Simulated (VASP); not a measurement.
Wanted: the native input for a VASP 6.6.1 run.

- Task: single point
- Functional: PBE
- Potentials or basis: VASP PAW PBE potentials, release 64 (Zr_sv, Ru_pv)
- Cutoff: 520 eV
- k mesh: 7 × 7 × 7
- Occupations: fermi-dirac, width 0.1 eV
- Spin: no spin polarisation
- Dipole correction: no
- Further INCAR settings: ALGO = Fast; EDIFF = 1e-06; NBANDS = 20

The structure of ZrRu lies in POSCAR:

```
ZrRu
1.0
    3.2798855167      0.0000000000      0.0000000000
    0.0000000000      3.2798855167      0.0000000000
    0.0000000000      0.0000000000      3.2798855167
Zr Ru
1 1
Direct
    0.5000000000      0.5000000000      0.5000000000
    0.0000000000      0.0000000000      0.0000000000
```

These files were run (other wordings do the same):

INCAR

```
PREC = Accurate
ENCUT = 520
EDIFF = 1E-6
ISMEAR = -1
SIGMA = 0.1
LREAL = F
LASPH = T
NELM = 100
ALGO = Fast
ISIF = 2
LWAVE = F
LCHARG = F
GGA = PE
NBANDS = 20
```

KPOINTS

```
Automatic mesh
0
Gamma
  7 7 7
```

Potentials or basis: VASP PAW PBE potentials, release 64 (Zr_sv, Ru_pv).

Run with:

```console
$ cat potpaw_PBE.64/Zr_sv/POTCAR potpaw_PBE.64/Ru_pv/POTCAR > POTCAR
$ mpirun -np 1 vasp_std > vasp.out
```

It gave:

```
Pressure               : -1.4 GPa
Band gap on the k mesh : none (metal or under the smearing width)
```

It took 9.5 s on 1 thread of Intel(R) Xeon(R) 6975P-C (Granite Rapids) (shared host), peak memory 0.14 GiB.
